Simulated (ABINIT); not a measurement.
Runs of ABINIT 10.8.3 (patched build) on SiTe2. It takes space group P-3m1 (No. 164, trigonal). The conventional cell has a = 3.800 Å, b = 3.800 Å, c = 7.079 Å, α = 90.00°, β = 90.00°, γ = 120.00°. Te (site symmetry 3m) has 3 Si at 2.72 Å as nearest neighbours. Si (site symmetry -3m) has 6 Te at 2.72 Å as nearest neighbours. The cell comes from a database or a generator and needn't be the stable form of this composition.

```tsv
task	cell	k mesh	cutoff (eV)	bands in the sums	broadening (eV)	scissor shift (eV)	tensor components	cell freedom (optcell)	gap on the mesh (eV)	pressure (GPa)	largest force (eV/Å)
optical spectrum	as given	8 × 8 × 4, shifted	952	30	0.15	0	[11, 33]	-	-	-2.6	(a)
single point	as given	6 × 6 × 3	952	-	-	-	-	-	none	-2.6	0.01
single point	cell relaxed	6 × 6 × 3	1088	-	-	-	-	-	none	0.0	-
relaxation of cell and atoms	relaxed	6 × 6 × 3	1088	-	-	-	-	2	none	0.0	-
```

Alike in all rows: level LDA; potentials or basis PseudoDojo NC SR LDA v0.4.1 standard; no spin polarisation; smearing fermi-dirac 0.05 eV.

Problem. Fill in the values left out.

Solution. (a) 0.02.

Caveats: the intraband (Drude) term is left out (some runs); spectra need much finer meshes, so this one isn't converged (some runs); independent-particle spectra lack excitons (some runs).

A k mesh can miss the band edges, and the runs leave out spin-orbit coupling on Te.

A gap of «none» marks a metal or a gap under the smearing width.

Time and hardware: 4 timed runs behind this (inputs of 3 atoms) needed 25 s to 8.9 min of wall time each, on 1 to 4 threads or MPI ranks of Arm Neoverse V2 or Intel Xeon Platinum 8488C (Sapphire Rapids). Of these: LDA single point (2 runs), 25 s to 1.7 min each on 1 to 4 threads or MPI ranks; LDA cell relaxation, 8.9 min on 4 MPI ranks. This isn't a like-for-like benchmark. The hosts were shared with other jobs, which can slow a run.
